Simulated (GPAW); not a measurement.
Crystal: InTe.

```
Te In
1.0
     0.00000    3.08000    3.08000
     3.08000    0.00000    3.08000
     3.08000    3.08000    0.00000
Te In
1 1
Direct
  0.50000 0.50000 0.50000
  0.00000 0.00000 0.00000
```

| Quantity | Value |
| --- | --- |
| Program | GPAW 26.7.0 |
| Task | single point |
| Functional | PBE |
| Potentials or basis | GPAW PAW data sets (gpaw-data 1.2.1) |
| Cutoff | 600 eV |
| Basis | pw |
| k mesh | 8 × 8 × 8 |
| Occupations | fermi-dirac, width 0.05 eV |
| Spin | no spin polarisation |

On this cell: pressure 2.6 GPa; largest force zero by symmetry; band gap on the k mesh none (metal or under the smearing width).

The same run follows on a disturbed copy (atoms moved at random, drawn with an rms of 0.05 Å):

```xyz
2
Lattice="0.0000 3.0800 3.0800 3.0800 0.0000 3.0800 3.0800 3.0800 0.0000" Properties=species:S:1:pos:R:3 pbc="T T T"
Te    3.0747    3.0647    3.1047
In   -0.0216    0.0164   -0.0363
```

Task: What does the disturbed cell give?

Result: The energy (extrapolated to zero smearing) moves by +2.4 meV/atom; pressure 2.7 GPa; largest force 0.133 eV/Å; band gap on the k mesh none (metal or under the smearing width).

Forces in eV/Å, atoms in the order of the input:
```
Te  -0.030  0.059 -0.115
In   0.030 -0.059  0.115
```

Stress tensor (GPa, compression positive):
```
 2.62  0.00  0.00
 0.00  2.67 -0.01
 0.00 -0.01  2.85
```

Timing: of two timed runs behind this (PBE single point; inputs of 2 atoms), the shorter took 24 s of wall time and the longer 82 s, on one thread of Intel Xeon Platinum 8259CL (Skylake/Cascade Lake) or Intel Xeon Platinum 8488C (Sapphire Rapids). The hosts were shared with other jobs.
